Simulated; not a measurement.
Debugging a convergence test of the k-point mesh of Si2Mo, space group I4/mmm (unnamed code through its Python package).

`kconv_si2mo.py`:
```python
"""k-point test for Si2Mo."""

import dft
from tabulate import tabulate


def main() -> None:
    lattice = dft.Lattice.of(
        (-1.6, 1.6, 3.9305),
        (1.6, -1.6, 3.9305),
        (1.6, 1.6, -3.9305),
    )
    sites = [
        ("Si", (0.333, 0.333, 0.0)),
        ("Si", (0.667, 0.667, 0.0)),
        ("Mo", (0.0, 0.0, 0.0)),
    ]
    crystal = dft.Crystal(lattice=lattice)
    for symbol, position in sites:
        crystal = crystal.atom(symbol, position)

    calculation = (
        crystal.calculation()
        .functional(dft.Functional.PBE)
        .basis(470)
        .occupations("Marzari-Vanderbilt", width=0.05)
        .forces()
        .stress()
    )

    rows = []
    for value in [1.0, 0.6, 0.4, 0.3]:
        summary = calculation.kpoints(spacing=value).run().report()
        rows.append((value, summary["free_energy_ev"] / len(summary["lattice"]["sites"]), summary["n_iterations"], sum(summary["stress_gpa"][i][i] for i in range(3)) / 3, max(abs(f) for row in summary["forces_ev_ang"] for f in row), summary["n_kpoints"]))

    print(tabulate(rows, headers=["spacing (1/A)", "F/atom (eV)", "iterations", "P (GPa)", "max component (eV/A)", "k-points"], floatfmt=".4f", tablefmt="github"))

    # the last row is the reference
    for row in rows[:-1]:
        shift = 1000 * (row[1] - rows[-1][1])
        print(f"{row[0]}: {shift:+.2f} meV/atom" + ("  (within 1 meV)" if abs(shift) < 1 else ""))


if __name__ == "__main__":
    main()
```

```console
$ python kconv_si2mo.py
Traceback (most recent call last):
  File "kconv_si2mo.py", line 45, in <module>
    main()
    ~~~~^^
  File "kconv_si2mo.py", line 33, in main
    summary = calculation.kpoints(spacing=value).run().report()
TypeError: 'dict' object is not callable
```

Find the fault and give the corrected script.

The fault: report is a dict, not a method. The correction:

```diff
--- before
+++ after
@@ -32,3 +32,3 @@
     for value in [1.0, 0.6, 0.4, 0.3]:
-        summary = calculation.kpoints(spacing=value).run().report()
+        summary = calculation.kpoints(spacing=value).run().report
         rows.append((value, summary["free_energy_ev"] / len(summary["lattice"]["sites"]), summary["n_iterations"], sum(summary["stress_gpa"][i][i] for i in range(3)) / 3, max(abs(f) for row in summary["forces_ev_ang"] for f in row), summary["n_kpoints"]))
```

The mended script runs so:

```console
$ python kconv_si2mo.py
|   spacing (1/A) |   F/atom (eV) |   iterations |   P (GPa) |   max component (eV/A) |   k-points |
|-----------------|---------------|--------------|-----------|------------------------|------------|
|          1.0000 |    -2076.2694 |            7 |    4.3078 |                 0.1075 |          6 |
|          0.6000 |    -2076.3691 |            5 |    2.2417 |                 0.2411 |         18 |
|          0.4000 |    -2076.3732 |            5 |    2.2159 |                 0.3010 |         40 |
|          0.3000 |    -2076.3719 |            6 |    2.2534 |                 0.3174 |        102 |
1.0: +102.56 meV/atom
0.6: +2.80 meV/atom
0.4: -1.31 meV/atom
```

What to keep in mind:
- Pressure is positive in compression.
- The starting cell is as deposited in a crystallographic database; the results hold for this polymorph, which needn't be the stable one.
- Shifts are counted from the finest mesh, which is itself no proven limit.
- Wall time of the script: 14 s on 1 thread of Arm Neoverse N1, with other jobs on the host, peak memory 0.49 GiB.
